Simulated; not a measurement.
# Calculated with an electronic-structure code: InF₃, settings compared

Launch command:

```bash
dft run input.yaml --threads 1 --pin off --max-ram 2560MiB --backend cpu --events-out ev --progress --plain --runs-dir out
```

input.yaml:

```yaml
crystal:
  lattice:
    - [1.419118, -4.43999, 0.0]
    - [0.0, 2.446783, -3.967448]
    - [6.236141, 4.43999, 0.0]
  atoms:
    - { symbol: F, position: [0.8333, 0.75, 0.75] }
    - { symbol: F, position: [0.25, 0.3333, 0.75] }
    - { symbol: F, position: [0.6667, 0.1667, 0.75] }
    - { symbol: F, position: [0.1667, 0.25, 0.25] }
    - { symbol: F, position: [0.75, 0.6667, 0.25] }
    - { symbol: F, position: [0.3333, 0.8333, 0.25] }
    - { symbol: In, position: [0.0, 0.0, 0.0] }
    - { symbol: In, position: [0.5, 0.5, 0.5] }
  symmetry: { tolerance: 0.0003 }
kpoints:
  mp_grid: { grid: [5, 5, 5], shift: [0, 0, 0] }
magnetization:
  spin_polarized: false
scf:
  occupations: { method: cold, width: 0.0407 }
hamiltonian:
  pseudopotentials: { kind: paw }
  xc: pbesol
basis:
  ecutwfc: 420
output:
  forces: true
  stress: true
  eigenvalues: true
```

Origin of the cell: a database entry, scaled a little.

Output of this run (shortened):

```
Warning: crystal.lattice misses the space group found at crystal.symmetry.tolerance 3.0e-4 in a digit that the deck types, which is why this is a warning: making the lattice exact moves one o […]
Pseudopotentials: kind: paw
Pseudopotential: F, paw, valence charge 7, recommended cutoff 420 eV (normal), F.paw
Pseudopotential: In, paw, valence charge 13, recommended cutoff 420 eV (normal), In.paw
Functional definition: PBEsol
  exchange = pbesol_x
  correlation = pbesol_c
Crystal: 8 atoms, lattice volume = 134.851 Å³
Basis set: ecut = 420 eV, 2633 PW (Γ), exchange–correlation on 64×64×108 points (8 copies of the dense FFT grid, shifted against one another)
Bands: 42, of which v1, the nominal top of the filled ones, is band 34 counted from 1 (33 counted from 0)
Symmetry: 12 space group operations
Space group: R-3c (ITA 167), of the structure as read, at distance tolerance 1.5e-3 Å
k-points: 19 of 125
[… 5 lines left out …]
Initial density: superposition of atomic densities (neutral atoms: chi_scale 0, normalization atom), corrected by the library's trained network
Functional: x = pbesol(κ = 0.804, μ = 0.123457), c = pbesol(β = 0.046)
SCF iter   1: F=—  HF=-15850.548247 eV  Δρ=1.38e-2  dr2=1.59e-1
SCF iter   2: F=—  HF=-15850.529315 eV  S|Δr|=    0.00e0  Δρ=1.09e-2  dr2=7.91e-2  defer=36
SCF iter   3: F=—  HF=-15850.509768 eV  S|Δr|=    0.00e0  Δρ=4.75e-4  dr2=3.08e-4  defer=17
SCF iter   4: F=—  HF=-15850.509847 eV  S|Δr|=    0.00e0  Δρ=3.05e-4  dr2=9.56e-5  defer=17
SCF iter   5: F=—  HF=-15850.509859 eV  S|Δr|=    0.00e0  Δρ=1.01e-4  dr2=1.14e-5  defer=17
SCF iter   6: F=—  HF=-15850.509858 eV  S|Δr|=    0.00e0  Δρ=2.87e-5  dr2=9.46e-7  defer=17
SCF iter   7: F=-15850.509858 eV  HF=-15850.509858 eV  S|Δr|=    0.00e0  Δρ=3.43e-6  dr2=1.42e-8
SCF 1 converged in 7 iterations: F = -15850.509858 eV  dr2 = 1.42e-8
SCF converged after 7 iterations
Stability not checked: this state was not tested for a lower state beside it, because cold or Methfessel-Paxton smearing, or corrected tetrahedra, fill the levels in a way that the test cannot read (fill_not_monotonic; […]
Free energy (F): -15850.509858 eV
Harris-Foulkes:  -15850.509858 eV  (|F-HF|=8.48e-9)
Internal energy: -15850.512883 eV  (E = F + TS)
E sigma→0 (E₀):  -15850.510866 eV
Entropy (-TS):   0.003024 eV (0.378 meV/atom)
Fermi energy:    2.139326 eV
--- Per-component energies (eV) ---
  E_band       = -447.083261
  E_kinetic    = 1708.894488
  E_local      = -6725.400739  (includes V_loc(G=0)·N_el)
  E_nonlocal   = 1186.935077
  E_hartree    = 2595.986827
  E_xc         = -885.813215
  E_vxc        = -792.053688  (∫ρ·V_xc dr)
  E_paw        = -9340.670008  (= ΣΔE_a)
  E_vpaw       = -1017.450094  (= ΣTr[D̂ρ^β])
  E_aug_tail   = 0.011960  (compensation charges beyond the density's cutoff)
  E_ewald      = -4391.183734
  E_core_change = 0.726461  (= ΣΔE_core)
  E_smearing   = 0.003024  (= −TS)
  Σ components = -15850.509858   (vs F -15850.509858, Δ=0.00e0)
--- Forces (eV/Å), atoms counted from 1 ---
[… 3 lines left out …]
  atom   4  F     -0.124553     0.389690    -0.000000
  atom   5  F      0.000000    -0.214750     0.348216
  atom   6  F      0.124553    -0.174940    -0.348216
  atom   7  In     0.000000    -0.000000    -0.000000
  atom   8  In     0.000000     0.000000     0.000000
  max |Σ_I F_I| component: 1.39e-16 eV/Å
--- Stress (GPa, compression-positive) ---
      -36.035693     -13.443624      -8.290881
      -13.443624       1.728475      -2.649946
       -8.290881      -2.649946       4.391089
  P = ⅓ Tr σ = -9.9720 GPa (-99.720 kbar)
```

The same input was run again with these changes:

1. `basis.ecutwfc` 420 → "40.4 Ry"
2. `basis.xc_grid` default → 4; `scf.lower_state_search` default → light; `scf.mixing.algorithm` default → msr1; `scf.mixing.beta` default → 0.7; `scf.mixing.ndim` default → 8
3. `kpoints.mp_grid.grid` [5, 5, 5] → [3, 3, 3]
4. `scf.occupations` { method: cold, width: 0.0407 } → default; `scf.max_iter` default → 50

```tsv
run	end	SCF iterations	P (GPa)	max force component (eV/Å)	moment (μB)	ΔE(σ→0) (meV/atom)
base	converged	7	-9.97	0.390	–	0
1	converged	7	-9.97	0.390	–	-5.00
2	converged	6	-9.97	0.390	–	0.00
3	converged	6	-9.87	0.384	–	0.45
4	input refused	0	–	–	–	–
```

Energies are compared only where functional, datasets, charge and starting cell are the same.

Not properties of the system: run 3 (too coarse or loose: `kpoints.mp_grid.grid` = [3, 3, 3]).

Caveats of the base run: no spin, though holes on the anions or broken bonds may carry moments; the k mesh is coarse if the cell is a metal.

The base run ran for 12 s on 1 thread of Arm Neoverse N1, on a shared host, peak memory 0.41 GiB, from the program's own first density.
